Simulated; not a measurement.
**CaSi: how well frozen cores do**

Does the method matter for CaSi? The same cell, functional and mesh are run with LAPW, all electrons, PAW with frozen cores and datasets made for this crystal.

Computed with an electronic-structure code (DFT PBE, scalar-relativistic, unless a step's input says otherwise).

## 1. Starting point

The structure is orthorhombic, space group Cmcm (No. 63). The conventional cell has a = 4.590 Å, b = 10.795 Å, c = 3.910 Å, α = 90.00°, β = 90.00°, γ = 90.00°. Ca (site symmetry m2m) is surrounded by 7 Si at 3.11 to 3.23 Å. Si (site symmetry m2m) is surrounded by 2 Si at 2.47 Å and 7 Ca at 3.11 to 3.23 Å.

As a file:

```xyz
4
Lattice="2.2950 -5.3975 0.0000 2.2950 5.3975 0.0000 0.0000 0.0000 3.9100" Properties=species:S:1:pos:R:3 pbc="T T T"
Ca    2.2950   -1.5113    0.9775
Ca    2.2950    1.5113    2.9325
Si    2.2950   -4.6419    0.9775
Si    2.2950    4.6418    2.9325
```

Structure: COD 1537395, as refined from experiment and not relaxed.

Atoms are numbered in the order of the input: Ca1, Ca2, Si3, Si4.

## 2. LAPW, all electrons

File input.yaml:

```yaml
crystal:
  lattice:
    - [2.295, -5.3975, 0.0]
    - [2.295, 5.3975, 0.0]
    - [0.0, 0.0, 3.91]
  atoms:
    - { symbol: Ca, position: [0.64, 0.36, 0.25] }
    - { symbol: Ca, position: [0.36, 0.64, 0.75] }
    - { symbol: Si, position: [0.93, 0.07, 0.25] }
    - { symbol: Si, position: [0.07, 0.93, 0.75] }
kpoints:
  mp_grid: { grid: [10, 10, 11] }
  band_path:
    path:
      - [0.0, 0.0, 0.0]
      - [-0.5, 0.5, 0.0]
      - [-0.2951980904, 0.7048019096, 0.0]
      - [0.2951980904, 0.2951980904, 0.0]
      - [0.0, 0.0, 0.0]
      - [0.0, 0.0, 0.5]
      - [0.2951980904, 0.2951980904, 0.5]
      - [-0.2951980904, 0.7048019096, 0.5]
      - [-0.5, 0.5, 0.5]
    npoints: 8
scf:
  occupations: { method: fermi_dirac, width: 0.05 }
hamiltonian:
  xc: pbe
  pseudopotentials: { kind: all_electron, lapw: { basis_error: 0.0005 } }
output:
  forces: true
  stress: true
  eigenvalues: true
  populations: true
  dos: { projected: true, de: 0.2, e_range: [-14, 8] }
```

The program printed:

```text
Ca: projections on atomic orbitals take those of the free atom 1s2 2s2 2p6 3s2 3p6 4s2, of charge +0.00 (hamiltonian.pseudopotentials.projection_atoms)
Si: projections on atomic orbitals take those of the free atom 1s2 2s2 2p6 3s2 3p2, of charge +0.00 (hamiltonian.pseudopotentials.projection_atoms)
LAPW: plane waves up to 7.403 Å⁻¹, error target 5.0e-4 eV per atom; small_component_spin mean_spin; Si in spheres of 1.236 Å, 12 of its electrons in bands, Dirac shells []; Ca in spheres of 1.397 Å, 16 of its electrons in bands, Dirac shells []
Engine: dft
Pseudopotentials: kind: all_electron
Pseudopotential: Ca, LAPW, valence charge 16, Koelling and Harmon's equation, gaussian nucleus
Pseudopotential: Si, LAPW, valence charge 12, Koelling and Harmon's equation, gaussian nucleus
Functional definition: PBE
  parameter kappa = 0.804
  parameter beta = 0.06672455060314922
  exchange = pbe_x(kappa = kappa, mu = beta*pi^2/3)
  correlation = pbe_c(beta = beta)
Crystal: 4 atoms, lattice volume = 96.868 Å³
Basis set: ecut = 208.82914294068837 eV, 685 PW (Γ), FFT grids on a1+a2, a2, a3, exchange–correlation at level 2
Bands: 34, of which v1, the nominal top of the filled ones, is band 28 counted from 1 (27 counted from 0)
Symmetry: 8 space group operations
Space group: Cmcm (ITA 63), of the structure as read, at distance tolerance 4.6e-5 Å
k-points: 186 of 1100
Non-local potential: Ca, projectors of the file, none
Non-local potential: Si, projectors of the file, none
Initial density: superposition of atomic densities (chi_scale 0.1, normalization cell, long waves kept (reshape's long-wave potential 0.02 eV rms))
Initial wavefunctions: plane waves of lowest kinetic energy (no species holds an atomic orbital)
Functional: x = pbe(κ = 0.804, μ = 0.2195149727645171), c = pbe(β = 0.06672455060314922)
iter 1 solved again at ethr=2.12e-3 eV; its pass at ethr=1.00e-1 eV (dr2=1.19e0 eV) is discarded
SCF iter   1: F=—  HF=-52815.878259 eV  |F-HF|=—  |Δ(HF+E_count)|=         —  Δρ=2.05e-2  dr2=1.19e0  ethr=2.12e-3  ⟨swp⟩=2.0  Hψ=41064  notcnv=0
preconditioner: auto → Kerker (q_TF=auto, 2.490 Å⁻¹)  [metal: Δε(μ)=0.021 eV  Ē_g=6.430 eV  σ=0.050 eV  W_gap=0.10  n_scr=26 (ndim 8)  ℏωp=13.1 eV  f_vac=0.000  D(μ)=1.40/eV (n_scr^D=8)]
SCF iter   2: F=—  HF=-52815.793808 eV  |F-HF|=—  |Δ(HF+E_count)|=   8.45e-2  Δρ=1.53e-2  dr2=7.47e-1  ethr=2.12e-3  ⟨swp⟩=2.0  Hψ=19158  notcnv=0
iter 3 solved again at ethr=3.23e-5 eV; its pass at ethr=1.33e-3 eV (dr2=1.81e-2 eV) is discarded
SCF iter   3: F=—  HF=-52815.653641 eV  |F-HF|=—  |Δ(HF+E_count)|=   1.40e-1  Δρ=2.69e-3  dr2=1.79e-2  ethr=3.23e-5  ⟨swp⟩=2.0  Hψ=33484  notcnv=0  defer=1
SCF iter   4: F=—  HF=-52815.652361 eV  |F-HF|=—  |Δ(HF+E_count)|=         —  Δρ=1.54e-3  dr2=6.86e-3  ethr=3.20e-5  ⟨swp⟩=2.7  Hψ=20029  notcnv=0
the basis was enlarged: its passes take 444.9 KiB over the memory plan, 1 of 1 planned eigensolver slots
SCF iter   5: F=—  HF=-52815.651785 eV  |F-HF|=—  |Δ(HF+E_count)|=   5.76e-4  Δρ=5.96e-4  dr2=8.65e-4  ethr=1.23e-5  ⟨swp⟩=3.0  Hψ=19671  notcnv=0
SCF iter   6: F=—  HF=-52815.651823 eV  |F-HF|=—  |Δ(HF+E_count)|=   3.81e-5  Δρ=2.40e-4  dr2=1.40e-4  ethr=1.54e-6  ⟨swp⟩=3.0  Hψ=19648  notcnv=0
SCF iter   7: F=—  HF=-52815.651819 eV  |F-HF|=—  |Δ(HF+E_count)|=   3.59e-6  Δρ=5.66e-5  dr2=7.10e-6  ethr=2.49e-7  ⟨swp⟩=3.0  Hψ=20132  notcnv=0
SCF iter   8: F=—  HF=-52815.651811 eV  |F-HF|=—  |Δ(HF+E_count)|=   8.40e-6  Δρ=1.22e-5  dr2=2.67e-7  ethr=1.27e-8  ⟨swp⟩=3.0  Hψ=20003  notcnv=0
SCF iter   9: F=-52815.651811 eV  HF=-52815.651811 eV  |F-HF|=4.45e-9  |Δ(HF+E_count)|=   1.19e-7  Δρ=5.02e-6  dr2=3.22e-8  ethr=4.77e-10  ⟨swp⟩=3.0  Hψ=20155  notcnv=0
SCF 1 converged in 9 iterations: F = -52815.651811 eV  dr2 = 3.22e-8
the search or the solves at the SCF's close seem to have found levels that the self-consistency loop had missed (the run counts 1). By its estimate they hold under 1e-12 electrons; where the run keeps them, the occupations were computed again with them
NSCF: frozen V_eff on 65 k-points
SCF converged after 9 iterations
Free energy (F): -52815.651811 eV
Harris-Foulkes:  -52815.651811 eV  (|F-HF|=4.45e-9)
Internal energy: -52815.635908 eV  (E = F + TS)
E sigma→0 (E₀):  -52815.643859 eV
Entropy (-TS):   -0.015903 eV (-3.976 meV/atom)
Fermi energy:    8.225284 eV
--- Per-component energies (eV) ---
  E_band       = -5573.550111
  E_kinetic    = 53145.863572
  E_xc         = -3105.386071
  E_electrostatic = -102856.113409  (all electrons and nuclei)
  E_smearing   = -0.015903  (= −TS)
  E_closure    = 0.000000  (closes the sum)
  E_atoms      = -52798.834941  (free atoms, spherical and without spin; not in F)
  Σ components = -52815.651811   (vs F -52815.651811, Δ=0.00e0)
  Basis errors (estimates in eV, not in F): energy 2.4e-4 per atom: plane waves 2.2e-4 (1.2e-4 summed), levels above the bands 1.5e-29, relativity 1.1e-8, radial functions 2.4e-5, core shells 1.5e-7; eigenvalues (radial functions only) 8.0e-7; not estimated: angular momenta, meshes, grids; target (lapw.basis_error) 5.0e-4; muffin-tin radii Si 1.236 Å, Ca 1.397 Å
--- Forces (eV/Å), atoms counted from 1 ---
  atom   1  Ca     0.00000000     0.08285806     0.00000000
  atom   2  Ca     0.00000000    -0.08285806     0.00000000
  atom   3  Si     0.00000000    -0.14008966     0.00000000
  atom   4  Si     0.00000000     0.14008966     0.00000000
  max |Σ_I F_I| component: 0.00e0 eV/Å
--- Stress (GPa, compression-positive) ---
       -1.239585       0.000000       0.000000
        0.000000      -0.985029       0.000000
        0.000000       0.000000      -0.989305
  P = ⅓ Tr σ = -1.0713 GPa (-10.713 kbar)
--- Band table (eV; the first three rows and the last of 186) ---
  k-point 0: bands = ["-320.2058", "-320.2058", "-320.2044", "-320.2044", "-320.1986", "-320.1986", "-125.7099", "-125.7081", "-81.7746", "-81.7648", "-81.7509", "-81.7456", "-81.7228", "-81.7215", "-32.8953", "-32.8684", "-14.0360", "-13.9457", "-13.9136", "-13.8917", "-13.8537", "-13.8167", "-1.8628", "2.9217", "5.6024", "5.9464", "6.5312", "8.0073", "9.0247", "9.0691", "10.9933", "11.2067", "11.5191", "11.6055"]
  k-point 1: bands = ["-320.2058", "-320.2058", "-320.2044", "-320.2044", "-320.1986", "-320.1986", "-125.7099", "-125.7081", "-81.7745", "-81.7651", "-81.7507", "-81.7457", "-81.7228", "-81.7216", "-32.8944", "-32.8686", "-14.0318", "-13.9442", "-13.9134", "-13.8972", "-13.8565", "-13.8251", "-1.7846", "2.9186", "5.6671", "5.9157", "5.9800", "8.5791", "8.8783", "9.0393", "10.8140", "11.0008", "11.5375", "11.5638"]
  k-point 2: bands = ["-320.2058", "-320.2058", "-320.2044", "-320.2044", "-320.1986", "-320.1986", "-125.7098", "-125.7082", "-81.7740", "-81.7659", "-81.7502", "-81.7459", "-81.7227", "-81.7216", "-32.8917", "-32.8691", "-14.0195", "-13.9401", "-13.9130", "-13.9115", "-13.8651", "-13.8481", "-1.5518", "2.8154", "5.1034", "5.8487", "6.0797", "8.4503", "8.9469", "9.2920", "10.2324", "10.4576", "11.4793", "11.8944"]
  k-point 185: bands = ["-320.2058", "-320.2058", "-320.2044", "-320.2044", "-320.1986", "-320.1986", "-125.7091", "-125.7088", "-81.7712", "-81.7699", "-81.7478", "-81.7471", "-81.7223", "-81.7221", "-32.8771", "-32.8768", "-14.0234", "-14.0182", "-13.9254", "-13.9138", "-13.8577", "-13.8539", "0.1867", "0.9289", "4.4713", "5.1486", "6.9398", "7.3352", "9.1275", "9.5272", "10.4391", "10.5379", "10.8113", "10.8539"]
--- Löwdin populations: 4 sites ---
  site symbol       q [e]
     0     Ca     18.4968
     1     Ca     18.4968
     2     Si     15.1242
     3     Si     15.1242
  spilling = 0.011149 (of n_electrons = 68.000000)
```

Wall time 1.9 min (1 thread, shared host).

This run gives: pressure -1.07 GPa; no gap; largest force 0.140 eV/Å.

Levels at the path's labelled points, in eV from the Fermi level:

| point | band 25 | band 26 | band 27 | band 28 | band 29 | band 30 | band 31 |
| --- | --- | --- | --- | --- | --- | --- | --- |
| Γ | -2.62 | -2.28 | -1.69 | -0.22 | 0.80 | 0.84 | 2.77 |
| Y | -2.20 | -1.75 | -1.01 | -0.15 | 0.12 | 1.88 | 2.04 |
| C0 | -4.08 | -1.90 | -1.29 | -1.16 | 1.11 | 1.50 | 1.76 |
| Σ0 | -4.08 | -1.90 | -1.29 | -1.16 | 1.11 | 1.50 | 1.76 |
| Γ | -2.62 | -2.28 | -1.69 | -0.22 | 0.80 | 0.84 | 2.77 |
| Z | -2.52 | -2.52 | -1.31 | -1.31 | -0.21 | -0.21 | 2.69 |
| A0 | -2.92 | -2.92 | -2.02 | -2.02 | 0.69 | 0.69 | 2.85 |
| E0 | -2.92 | -2.92 | -2.02 | -2.02 | 0.69 | 0.69 | 2.85 |
| T | -3.43 | -3.43 | -1.10 | -1.10 | 1.11 | 1.11 | 2.39 |

States per cell in windows of 1 eV (zero at the Fermi level; grid of 0.20 eV, so sharp peaks spill over the borders):

| from | to | total | Si 3p | Si 3s | Ca 4s |
| --- | --- | --- | --- | --- | --- |
| -10 | -9 | 1.13 | 0.14 | 0.81 | 0.15 |
| -9 | -8 | 0.70 | 0.16 | 0.49 | 0.04 |
| -8 | -7 | 0.46 | 0.13 | 0.32 | 0.01 |
| -7 | -6 | 0.50 | 0.14 | 0.34 | 0.01 |
| -6 | -5 | 1.19 | 0.36 | 0.68 | 0.12 |
| -5 | -4 | 0.07 | 0.04 | 0.01 | 0.01 |
| -4 | -3 | 1.63 | 1.25 | 0.08 | 0.23 |
| -3 | -2 | 2.23 | 1.82 | 0.12 | 0.16 |
| -2 | -1 | 2.69 | 2.17 | 0.09 | 0.18 |
| -1 | 0 | 1.24 | 0.84 | 0.03 | 0.07 |
| 0 | 1 | 2.21 | 0.74 | 0.10 | 0.20 |
| 1 | 2 | 2.22 | 0.47 | 0.15 | 0.23 |
| 2 | 3 | 3.70 | 0.52 | 0.18 | 0.47 |
| 3 | 4 | 3.95 | 0.33 | 0.16 | 0.27 |

## 3. PAW with frozen cores

input.yaml: that of step 2 with these lines changed.

```diff
@@ -28,3 +28,3 @@
   xc: pbe
-  pseudopotentials: { kind: all_electron, lapw: { basis_error: 0.0005 } }
+  pseudopotentials: { kind: paw }
 output:
@@ -33,3 +33,5 @@
   eigenvalues: true
+  efg: { contact_densities: true }
   populations: true
+  bader: true
   dos: { projected: true, de: 0.2, e_range: [-14, 8] }
```

The program printed:

```text
Engine: dft
Pseudopotentials: kind: paw
Pseudopotential: Ca, paw, valence charge 10, recommended cutoff 420 eV (normal)
Pseudopotential: Si, paw, valence charge 4, recommended cutoff 420 eV (normal)
Functional definition: PBE
  parameter kappa = 0.804
  parameter beta = 0.06672455060314922
  exchange = pbe_x(kappa = kappa, mu = beta*pi^2/3)
  correlation = pbe_c(beta = beta)
Crystal: 4 atoms, lattice volume = 96.868 Å³
Basis set: ecut = 420 eV, 1893 PW (Γ), exchange–correlation on 80×80×54 points (8 copies of the dense FFT grid, shifted against one another)
Bands: 18, of which v1, the nominal top of the filled ones, is band 14 counted from 1 (13 counted from 0)
Symmetry: 8 space group operations
Space group: Cmcm (ITA 63), of the structure as read, at distance tolerance 4.6e-5 Å
k-points: 186 of 1100
Non-local potential: Ca, projectors of the file, l = 0: 3, l = 1: 2, l = 2: 2
Non-local potential: Si, projectors of the file, l = 0: 2, l = 1: 2, l = 2: 2
PAW form: soft (Blöchl's): semilocal exchange-correlation on the pseudo side does not see the compensation charge
PAW one-centre angular grid: Ca, 110 points (default); XC on 64 Gauss nodes
PAW one-centre angular grid: Si, 110 points (default); XC on 64 Gauss nodes
Initial density: superposition of atomic densities (neutral atoms: chi_scale 0, normalization atom), corrected by the library's trained network
Initial wavefunctions: pseudopotential atomic-orbital guess
Functional: x = pbe(κ = 0.804, μ = 0.2195149727645171), c = pbe(β = 0.06672455060314922)
SCF iter   1: F=—  HF=-4907.514710 eV  |F-HF|=—  |Δ(HF+E_count)|=         —  Δρ=1.96e-3  dr2=9.73e-3  ethr=1.77e-3  ⟨swp⟩=8.4  Hψ=21441  notcnv=0
preconditioner: auto → Kerker (q_TF=auto, 2.218 Å⁻¹)  [metal: Δε(μ)=0.003 eV  Ē_g=5.606 eV  σ=0.050 eV  W_gap=0.02  n_scr=20 (ndim 8)  ℏωp=13.1 eV  f_vac=0.000  D(μ)=1.99/eV (n_scr^D=8)]
SCF iter   2: F=—  HF=-4907.513825 eV  |F-HF|=—  |Δ(HF+E_count)|=   8.84e-4  Δρ=1.16e-3  dr2=3.29e-3  ethr=3.48e-5  ⟨swp⟩=1.8  Hψ=5315  notcnv=0
SCF iter   3: F=—  HF=-4907.513165 eV  |F-HF|=—  |Δ(HF+E_count)|=   6.60e-4  Δρ=1.69e-4  dr2=3.90e-5  ethr=1.17e-5  ⟨swp⟩=2.0  Hψ=4380  notcnv=0
SCF iter   4: F=—  HF=-4907.513158 eV  |F-HF|=—  |Δ(HF+E_count)|=   7.15e-6  Δρ=5.04e-5  dr2=4.75e-6  ethr=1.39e-7  ⟨swp⟩=2.2  Hψ=4643  notcnv=0
SCF iter   5: F=—  HF=-4907.513158 eV  |F-HF|=—  |Δ(HF+E_count)|=   1.12e-7  Δρ=1.74e-5  dr2=5.51e-7  ethr=1.70e-8  ⟨swp⟩=2.6  Hψ=5464  notcnv=0
SCF iter   6: F=-4907.513158 eV  HF=-4907.513158 eV  |F-HF|=6.37e-10  |Δ(HF+E_count)|=   1.23e-8  Δρ=3.88e-6  dr2=2.24e-8  ethr=3.57e-10  ⟨swp⟩=6.0  Hψ=15970  notcnv=0
SCF 1 converged in 6 iterations: F = -4907.513158 eV  dr2 = 2.24e-8
NSCF: frozen V_eff on 65 k-points
SCF converged after 6 iterations
Free energy (F): -4907.513158 eV
Harris-Foulkes:  -4907.513158 eV  (|F-HF|=6.37e-10)
Internal energy: -4907.497238 eV  (E = F + TS)
E sigma→0 (E₀):  -4907.505198 eV
Entropy (-TS):   -0.015920 eV (-3.980 meV/atom)
Fermi energy:    7.465943 eV
--- Per-component energies (eV) ---
  E_band       = -268.560942
  E_kinetic    = 635.953777
  E_local      = -1577.751166  (includes V_loc(G=0)·N_el)
  E_nonlocal   = 178.498642
  E_hartree    = 532.237623
  E_xc         = -384.985452
  E_vxc        = -436.089149  (∫ρ·V_xc dr)
  E_paw        = -2741.866864  (= ΣΔE_a)
  E_vpaw       = -133.648254  (= ΣTr[D̂ρ^β])
  E_aug_tail   = 0.000000  (compensation charges beyond the density's cutoff)
  E_ewald      = -1549.583798
  E_smearing   = -0.015920  (= −TS)
  E_closure    = 0.000000  (closes the sum)
  Σ components = -4907.513158   (vs F -4907.513158, Δ=0.00e0)
--- Forces (eV/Å), atoms counted from 1 ---
  atom   1  Ca     0.00000000     0.08219979     0.00000000
  atom   2  Ca     0.00000000    -0.08219979     0.00000000
  atom   3  Si     0.00000000    -0.14053919     0.00000000
  atom   4  Si     0.00000000     0.14053919     0.00000000
  max |Σ_I F_I| component: 2.78e-17 eV/Å
--- Stress (GPa, compression-positive) ---
       -1.223392       0.000000       0.000000
        0.000000      -0.966894       0.000000
        0.000000       0.000000      -0.988363
  P = ⅓ Tr σ = -1.0595 GPa (-10.595 kbar)
--- PAW observables at the nuclei: V_zz in 10²¹ V/m², potentials from the cell's mean, atoms counted from 1 ---
  atom   1  Ca V_zz =    -0.748764   η = 0.4238   by run symmetry: allowed
            electrostatic potential = -2213.415348 V   contact ρ = 41254.682275 e/Å³
  atom   2  Ca V_zz =    -0.748764   η = 0.4238   by run symmetry: allowed
            electrostatic potential = -2213.415348 V   contact ρ = 41254.682275 e/Å³
  atom   3  Si V_zz =    -2.696302   η = 0.8973   by run symmetry: allowed
            electrostatic potential = -1358.983549 V   contact ρ = 12812.725963 e/Å³
  atom   4  Si V_zz =    -2.696302   η = 0.8973   by run symmetry: allowed
            electrostatic potential = -1358.983549 V   contact ρ = 12812.725963 e/Å³
--- Band table (eV; the first three rows and the last of 186) ---
  k-point 0: bands = ["-33.6515", "-33.6246", "-14.7956", "-14.7049", "-14.6728", "-14.6504", "-14.6132", "-14.5753", "-2.6239", "2.1661", "4.8426", "5.1871", "5.7698", "7.2459", "8.2650", "8.3112", "10.2344", "10.4450"]
  k-point 1: bands = ["-33.6505", "-33.6247", "-14.7913", "-14.7035", "-14.6726", "-14.6559", "-14.6160", "-14.5838", "-2.5457", "2.1630", "4.9075", "5.1542", "5.2207", "7.8182", "8.1202", "8.2796", "10.0550", "10.2438"]
  k-point 2: bands = ["-33.6479", "-33.6253", "-14.7790", "-14.6994", "-14.6723", "-14.6702", "-14.6246", "-14.6067", "-2.3129", "2.0591", "4.3424", "5.0892", "5.3205", "7.6920", "8.1871", "8.5317", "9.4757", "9.6986"]
  k-point 185: bands = ["-33.6332", "-33.6330", "-14.7825", "-14.7773", "-14.6847", "-14.6731", "-14.6168", "-14.6130", "-0.5742", "0.1685", "3.7137", "4.3915", "6.1810", "6.5765", "8.3683", "8.7679", "9.6790", "9.7776"]
--- Löwdin populations: 4 sites ---
  site symbol       q [e]
     0     Ca      8.4873
     1     Ca      8.4873
     2     Si      5.1239
     3     Si      5.1239
  spilling = 0.027773 (of n_electrons = 28.000000)
--- Bader charges: 4 sites ---
  site symbol  charge [e]  shift [e]
     0     Ca      1.2733     0.0000
     1     Ca      1.2733     0.0000
     2     Si     -1.2733     0.0000
     3     Si     -1.2733     0.0000
  estimated error of the sums over rays = 6.1e-4 e
```

Wall time 48 s (1 thread, shared host).

This run gives: pressure -1.06 GPa; no gap; largest force 0.141 eV/Å; Vzz Ca1 -0.75 (η = 0.42), Si3 -2.70 (η = 0.90) (10²¹ V/m²).

| atom | Bader charge (e) | basin volume (Å³) |
| --- | --- | --- |
| Ca1 | +1.27 | 15.73 |
| Si3 | -1.27 | 32.70 |

## 4. Datasets made for this crystal

input.yaml: that of step 3 with these lines changed.

```diff
@@ -28,3 +28,3 @@
   xc: pbe
-  pseudopotentials: { kind: paw }
+  pseudopotentials: { kind: all_electron, datasets: crystal }
 output:
@@ -34,4 +34 @@
   efg: { contact_densities: true }
-  populations: true
-  bader: true
-  dos: { projected: true, de: 0.2, e_range: [-14, 8] }
```

The program printed (excerpt; [...] marks lines left out):

```text
[...]
band count auto-derived: 19 (N_el = 28.0; filled up to band 14; 18 by the electrons, moments and atoms)
[...]
Pseudopotentials: kind: all_electron
Pseudopotential: Ca, paw, valence charge 10, recommended cutoff 220 eV (normal), Koelling and Harmon's equation, gaussian nucleus
Pseudopotential: Si, paw, valence charge 4, recommended cutoff 220 eV (normal), Koelling and Harmon's equation, gaussian nucleus
Functional definition: PBE
[...]
Crystal: 4 atoms, lattice volume = 96.868 Å³
Basis set: ecut = 220 eV, 713 PW (Γ), exchange–correlation on 60×60×40 points (8 copies of the dense FFT grid, shifted against one another)
Bands: 19, of which v1, the nominal top of the filled ones, is band 14 counted from 1 (13 counted from 0)
Symmetry: 8 space group operations
Space group: Cmcm (ITA 63), of the structure as read, at distance tolerance 4.6e-5 Å
k-points: 186 of 1100
[...]
  P = ⅓ Tr σ = -1.0730 GPa (-10.730 kbar)
--- PAW observables at the nuclei: V_zz in 10²¹ V/m², potentials from the cell's mean, atoms counted from 1 ---
  atom   1  Ca V_zz =    -0.749564   η = 0.4138   by run symmetry: allowed
            electrostatic potential = -2213.448710 V   contact ρ = 41299.026352 e/Å³
  atom   2  Ca V_zz =    -0.749564   η = 0.4138   by run symmetry: allowed
            electrostatic potential = -2213.448710 V   contact ρ = 41299.026352 e/Å³
  atom   3  Si V_zz =    -2.722638   η = 0.8987   by run symmetry: allowed
            electrostatic potential = -1358.791176 V   contact ρ = 12821.704780 e/Å³
  atom   4  Si V_zz =    -2.722638   η = 0.8987   by run symmetry: allowed
            electrostatic potential = -1358.791176 V   contact ρ = 12821.704780 e/Å³
--- Band table (eV; the first three rows and the last of 186) ---
  k-point 0: bands = ["-32.8952", "-32.8683", "-14.0360", "-13.9456", "-13.9135", "-13.8917", "-13.8536", "-13.8167", "-1.8626", "2.9218", "5.6024", "5.9464", "6.5313", "8.0073", "9.0247", "9.0691", "10.9932"]
[...]
```

Wall time 47 s (1 thread, shared host).

Read from it: pressure -1.07 GPa; no gap; largest force 0.140 eV/Å; Vzz Ca1 -0.75 (η = 0.41), Si3 -2.72 (η = 0.90) (10²¹ V/m²).

| atom | contact density (e/Å³) |
| --- | --- |
| Ca1 | 41299.03 |
| Si3 | 12821.7 |

## 5. Side by side

| method | pressure (GPa) | largest force (eV/Å) | Vzz Ca1 (10²¹ V/m²) | Vzz Si3 (10²¹ V/m²) | SCF cycles, all passes |
| --- | --- | --- | --- | --- | --- |
| LAPW | -1.07 | 0.140 | – | – | 9 |
| PAW | -1.06 | 0.141 | -0.75 | -2.70 | 6 |
| crystal datasets | -1.07 | 0.140 | -0.75 | -2.72 | 9 |

## 6. What came out

| quantity | value |
| --- | --- |
| pressure | LAPW -1.07, PAW -1.06, crystal datasets -1.07 GPa |
| gap (LAPW) | none |
| largest force | LAPW 0.140, PAW 0.141, crystal datasets 0.140 eV/Å |
| Bader charges (PAW) | Ca1 +1.27, Si3 -1.27 e |

In words: At this geometry the cell is under tension of 1.1 GPa, so it would shrink if let go. Bands cross the Fermi level: the crystal is a metal at this level. Si 3p carries the largest share, 70 %, of the projected states within 0.3 eV of the Fermi level. The projection holds only the free atom's occupied shells (Ca 4s, Si 3s, Si 3p in this range). The rest lies in shells not listed and outside the spheres or projectors. The field gradient at Si3, the largest by crystal datasets, is -2.70 by PAW and -2.72 by crystal datasets (10²¹ V/m²), within 5 %. PAW lies +0.01 GPa from LAPW in pressure. The forces differ by at most 1 meV/Å in a component, on a largest force of 0.140 eV/Å. The price, with the outputs that each input asks for: 1.9 min for LAPW against 48 s for PAW, about 2.3 to one.
